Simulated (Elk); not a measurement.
**Energy loss in ScAg (Pm-3m) at finite momentum**

```
CELL_PARAMETERS angstrom
3.41200 0.00000 0.00000
0.00000 3.41200 0.00000
0.00000 0.00000 3.41200
ATOMIC_POSITIONS crystal
Sc 0.50000 0.50000 0.50000
Ag 0.00000 0.00000 0.00000
```

Conventional cell: a = 3.412 Å, b = 3.412 Å, c = 3.412 Å, α = 90.00°, β = 90.00°, γ = 90.00°. Sc (atom 1) has 8 Ag at 2.95 Å as nearest neighbours. Ag (atom 2) is surrounded by 8 Sc at 2.95 Å.

Level of theory, where no other is named: PBEsol, all-electron APW+lo in Elk 11.2.3 with local patches, scalar-relativistic. k mesh 8×8×8, line width of 0.136 eV, RKmax 7.5. Cell and positions are as listed in the database, not relaxed.

Random-phase approximation with local fields up to 2.5 bohr⁻¹ and an energy cutoff (emaxrf) of 31 eV, q along [110], window to 20 eV, curves smoothed by a further Gaussian of 0.3 eV.

Q: Where does the highest loss peak inside the window lie at each momentum transfer?

A: 

| q (Å⁻¹) | peak (eV) | height |
| --- | --- | --- |
| 0.326 | 12.86 | 1.21 |
| 0.651 | 15.44 | 1.06 |
| 0.977 | 15.70 | 0.98 |

The highest peak can change from one feature to another as q grows.

Q: Tabulate −Im 1/ε(q, E).

A: 

```
E (eV)  q = 0.33  q = 0.65  q = 0.98
   0.6     0.015     0.024     0.028
   1.0     0.026     0.035     0.032
   1.4     0.054     0.048     0.034
   1.8     0.093     0.061     0.041
   2.2     0.110     0.073     0.062
   2.6     0.118     0.095     0.088
   3.0     0.134     0.123     0.104
   3.4     0.166     0.147     0.113
   3.8     0.186     0.168     0.129
   4.2     0.168     0.165     0.130
   4.6     0.145     0.152     0.136
   5.0     0.124     0.142     0.152
   5.4     0.116     0.137     0.160
   5.8     0.114     0.136     0.175
   6.2     0.115     0.141     0.188
   6.6     0.120     0.146     0.192
   7.0     0.122     0.152     0.192
   7.4     0.128     0.164     0.190
   7.8     0.151     0.199     0.218
   8.2     0.196     0.260     0.290
   8.6     0.265     0.325     0.328
   9.0     0.331     0.355     0.328
   9.4     0.402     0.396     0.335
   9.8     0.546     0.455     0.360
  10.2     0.733     0.478     0.413
  10.6     0.908     0.504     0.431
  11.0     1.024     0.583     0.384
  11.4     1.039     0.626     0.361
  11.8     1.036     0.617     0.375
  12.2     1.075     0.676     0.383
  12.6     1.173     0.839     0.419
  13.0     1.198     1.024     0.480
  13.4     1.117     1.049     0.547
  13.8     1.069     1.011     0.642
  14.2     1.057     1.001     0.701
  14.6     1.074     0.984     0.763
  15.0     1.098     0.995     0.839
  15.4     1.053     1.062     0.940
  15.8     0.888     0.986     0.976
  16.2     0.714     0.841     0.883
  16.6     0.649     0.792     0.798
  17.0     0.706     0.787     0.777
  17.4     0.814     0.847     0.843
  17.8     0.812     0.847     0.898
  18.2     0.715     0.777     0.822
  18.6     0.651     0.719     0.758
  19.0     0.659     0.709     0.747
  19.4     0.733     0.754     0.775
  19.8     0.837     0.826     0.833
```

Known limits: filled d bands lie too high at this level, so their transitions start too early; this read-out of Elk was held against a second program or published values on a few crystals only; spectra summed at the mesh points alone; local fields cut at few waves; the k mesh is coarse, so small wiggles aren't features, and a higher peak can lie above the window.

Run times: 3 timed runs behind this (inputs of 2 atoms) took 4.5 min of wall time each, on one thread of AMD EPYC 9R14 (Zen 4). Launch command: `OMP_NUM_THREADS=1 elk`. The hosts were shared, so the times are rough.
